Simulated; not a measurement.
Crystal: ZnCu2SnSe4.

```xyz
8
Lattice="-2.8441 2.8441 5.6689 2.8441 -2.8441 5.6689 2.8441 2.8441 -5.6689" Properties=species:S:1:pos:R:3 pbc="T T T"
Sn    0.0000    0.0000    5.6689
Se   -1.4715    1.4715    7.1269
Se    1.3726    1.3726   -1.4580
Se    1.4715   -1.4715    7.1269
Se    1.4715    1.4715    4.2109
Zn    0.0000    0.0000    0.0000
Cu    2.8441    0.0000    2.8344
Cu    0.0000    2.8441    2.8344
```

* Program: an electronic-structure code
* Task: relaxation of cell and atoms
* Functional: PBEsol
* Dispersion: D3(BJ)
* Potentials or basis: built-in PAW
* Cutoff: 420 eV (not typed: the program's choice for these potentials)
* k mesh: 7 × 7 × 7
* Occupations: fermi-dirac, width 0.05 eV
* Spin: no spin polarisation

At the start: volume 22.93 Å³/atom.

Q: How do energy, volume and symmetry change on relaxing?

A: It ends after 5 steps and the volume is 21.91 Å³/atom (-4.4 %); space group I-42m (No. 121, to 0.05 Å).

Step by step:
| step | energy change (eV) | largest force (eV/Å) | volume (Å³) |
| --- | --- | --- | --- |
| 1 | 0.0000 | 0.8480 | 183.42 |
| 2 | -0.2096 | 0.1106 | 178.37 |
| 3 | -0.2250 | 0.0409 | 174.68 |
| 4 | -0.2259 | 0.0036 | 175.26 |
| 5 | -0.2235 | 0.0039 | 175.26 |

Final structure:
```
Sn Se Zn Cu
1.0
    -2.79696    2.79696    5.60089
     2.79696   -2.79696    5.60089
     2.79696    2.79696   -5.60089
Sn Se Zn Cu
1 4 1 2
Direct
  0.50000 0.50000 0.00000
  0.89728 0.37510 0.00000
  0.10272 0.10272 0.47782
  0.37510 0.89728 0.00000
  0.62490 0.62490 0.52218
  0.00000 0.00000 0.00000
  0.25000 0.75000 0.50000
  0.75000 0.25000 0.50000
```

Caveat: the plane-wave basis is chosen anew once the cell has moved, so the energies of steps on either side of that aren't comparable; the run has no spin polarisation; pairwise dispersion overbinds metals, which lowers pressure and volume; the PAW data sets come from PBE, with cores solved anew for the run's functional, which leaves a small shift of forces and pressure.

The PBEsol+D3(BJ) cell relaxation behind this (8 atoms in its input) took 1.7 min of wall time on 4 threads of Arm Neoverse V2, with a peak memory of 0.93 GiB. The command was `dft run input.yaml --threads 4 --pin off --max-ram 11264MiB --backend cpu --events-out ev --progress --plain --runs-dir out`. The host was shared, and the program was a development build.
